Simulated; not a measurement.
Two runs on CuAu3

The geometry is COD entry 1510492, unchecked; take it as a test cell.

First run: DFT, PBE, all-electron PAW with datasets made for the crystal, scalar-relativistic.

Command: `dft run input.yaml --threads 1 --pin off --max-ram 3072MiB --backend cpu --events-out ev --progress --plain --runs-dir out` The run took about 33 s on 1 thread of a shared machine.

```yaml
crystal:
  lattice:
    - [3.98, 0.0, 0.0]
    - [0.0, 3.98, 0.0]
    - [0.0, 0.0, 3.98]
  atoms:
    - { symbol: Cu, position: [0.0, 0.0, 0.0] }
    - { symbol: Au, position: [0.0, 0.5, 0.5] }
    - { symbol: Au, position: [0.5, 0.0, 0.5] }
    - { symbol: Au, position: [0.5, 0.5, 0.0] }
kpoints:
  mp_grid: { grid: [9, 9, 9] }
  band_path:
    path:
      - [0.0, 0.0, 0.0]
      - [0.0, 0.5, 0.0]
      - [0.5, 0.5, 0.0]
      - [0.0, 0.0, 0.0]
      - [0.5, 0.5, 0.5]
      - [0.0, 0.5, 0.0]
      - [0.5, 0.5, 0.5]
      - [0.5, 0.5, 0.0]
    npoints: 8
scf:
  occupations: { method: fermi_dirac, width: 0.05 }
hamiltonian:
  xc: pbe
  pseudopotentials: { kind: all_electron, datasets: crystal }
output:
  forces: true
  stress: true
  eigenvalues: true
  efg: { contact_densities: true }
```

Result: converged; pressure 8.09 GPa; no gap on the k mesh; 12 SCF iterations.

Spin–orbit coupling is left out, though it moves levels of the heavy atoms by tenths of an eV or more.

The input is then changed:

```diff
@@ -10,5 +10,5 @@
     - { symbol: Au, position: [0.5, 0.5, 0.0] }
 kpoints:
-  mp_grid: { grid: [9, 9, 9] }
+  mp_grid: { grid: [9, 9, 9], shift: [0.5, 0.5, 0.5] }
   band_path:
     path:
```

What does the second run give?

It converged; energy at zero smearing +4.5 meV/atom from the first run; pressure 8.13 GPa; no gap on the k mesh; 12 SCF iterations.
